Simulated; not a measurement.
**SiNi: structures and pressure**

Method: DFT PBE, scalar-relativistic, plane waves, PAW. All cells share a 420 eV cutoff and Γ-centred k meshes spaced at most 0.3 Å⁻¹ (0.19 for metals, 2π included).

These are static lattice energies at zero pressure. Larger cells and other orderings weren't all tried, so the list isn't exhaustive. For metals, differences of a few meV/atom aren't resolved.  Against the elements the lowest lies at -0.50 eV/atom.

5 of the 8 relaxed structures, chosen for unlike contacts. Contacts of a pair count up to 1.25 times its shortest distance.

```csv
cell,type or group,contacts,shortest Si–Ni (Å),V (Å³/atom),gap on mesh (eV),ΔE (meV/atom)
A,AuCd (B19),Si: 4 Si + 8 Ni; Ni: 8 Si + 4 Ni,2.36,11.46,0.00,196
B,Pmmn,Si: 8 Si + 6 Ni; Ni: 6 Si + 8 Ni,2.35,11.72,0.00,51
C,MnP (Ni on Mn sites),Si: 4 Si + 6 Ni; Ni: 6 Si + 4 Ni,2.29,12.22,0.00,0
D,CuPt (L1_1),Si: 6 Si + 6 Ni; Ni: 6 Si + 6 Ni,2.42,11.55,0.00,166
E,FeSi (B20),Si: 6 Si + 7 Ni; Ni: 7 Si + 6 Ni,2.37,11.53,0.00,102
```

**Question.** With H = E + PV at fixed volumes, which structure takes over first under pressure?

**Answer.** Enthalpies over C in meV/atom, with 1 GPa Å³ = 6.24 meV:

```json
{"P (GPa)": "0", "B": "51", "E": "102", "D": "166", "A": "196"}
{"P (GPa)": "8", "B": "26", "E": "68", "D": "132", "A": "158"}
{"P (GPa)": "25", "B": "-27", "E": "-5", "D": "61", "A": "78"}
```

B (Pmmn) crosses zero first, at 51 / (6.24 × 0.50) = 16 GPa. This holds only while the pressure stays small beside the bulk moduli; compression, and phases that weren't computed, would shift it.

Cost: 15 of the runs behind this took 1.4 s to 4 min of wall time each (median 47 s), on 1 to 4 threads of various Arm Neoverse and Intel Xeon processors (where recorded). Launch command of the longest: `dft run input.yaml --threads 1 --pin off --max-ram 2560MiB --backend cpu --events-out ev --progress --plain --runs-dir out`. Some hosts were shared with other jobs. The program was a development build.
